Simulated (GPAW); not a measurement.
Crystal: Mo2C.

```
CELL_PARAMETERS angstrom
3.05605 0.00000 0.00000
-1.52802 2.64662 0.00000
0.00000 0.00000 4.63896
ATOMIC_POSITIONS crystal
Mo 0.66667 0.33333 0.75023
Mo 0.33333 0.66667 0.24977
C 0.00000 0.00000 0.50000
```

The cell comes from a database or a generator and needn't be the stable form of this composition.

Base run:

- Program: GPAW 26.7.0
- Functional: PBEsol
- Potentials or basis: PAW data sets generated in the run's folder for this functional
- Cutoff: 800 eV
- Basis: pw
- k mesh: 7 × 7 × 4
- Occupations: fermi-dirac, width 0.05 eV
- Spin: no spin polarisation
- Hubbard terms: Mo d U = 6 eV

Its results: pressure -0.1 GPa; largest force 0.086 eV/Å.

Q: The run is repeated on the same cell with these changes: hubbard terms from Mo d U = 6 eV to none. What comes out?

A: Pressure -6.1 GPa; largest force 0.087 eV/Å.

Caveats: U without spin polarisation on a metal has little footing (some runs); the U is typed as a test and isn't derived for this compound (some runs).

Wall times with 3 atoms in the input: PBEsol band structure, 64 s; PBEsol+U band structure, 78 s. They ran on one thread of Arm Neoverse V1. Each time covers all that its run computed. The hosts were shared, so the times are rough.
